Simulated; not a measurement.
**Random displacements in InGaAs2**

Theory: DFT r2SCAN, scalar-relativistic, plane waves, PAW. Cutoff 500 eV, Γ-centred 8×8×6 k-points, Gaussian smearing of 0.03 eV. No spin polarisation. Energies are free energies at this smearing, counted from the undisturbed cell; pressure is positive in compression.

Reference structure (as given, not relaxed at this level, and it needn't be the usual structure):

```
In Ga As
1.0
     4.22500    0.00000    0.00000
     0.00000    4.22500    0.00000
     0.00000    0.00000    5.96215
In Ga As
1 1 2
Direct
  0.00000 0.00000 0.50000
  0.50000 0.50000 0.00000
  0.50000 0.00000 0.76848
  0.00000 0.50000 0.23153
```

The atoms are displaced (Å, in the unstrained cell):

```
atom ux uy uz
 In1   0.017  -0.023  -0.150
 Ga2  -0.038   0.056   0.062
 As3  -0.055   0.041  -0.016
 As4   0.076  -0.073   0.105
```

The cell is not strained.

Q: What are the energy change, the stress and the forces?

A: ΔE = 83.0 meV/atom; stress (xx, yy, zz, yz, xz, xy; compression positive) (-3.48, 1.21, -1.51, -1.01, -0.30, 0.16) GPa; gap on the mesh 0.08 eV.
| atom | Fx (eV/Å) | Fy | Fz |
| --- | --- | --- | --- |
| In1 | -0.32 | -0.64 | 2.04 |
| Ga2 | 0.53 | -0.16 | -0.67 |
| As3 | 0.44 | -0.06 | 0.10 |
| As4 | -0.66 | 0.85 | -1.47 |

Cost: 1 run of about 3.5 core-minutes, on Arm Neoverse V1 (shared hosts).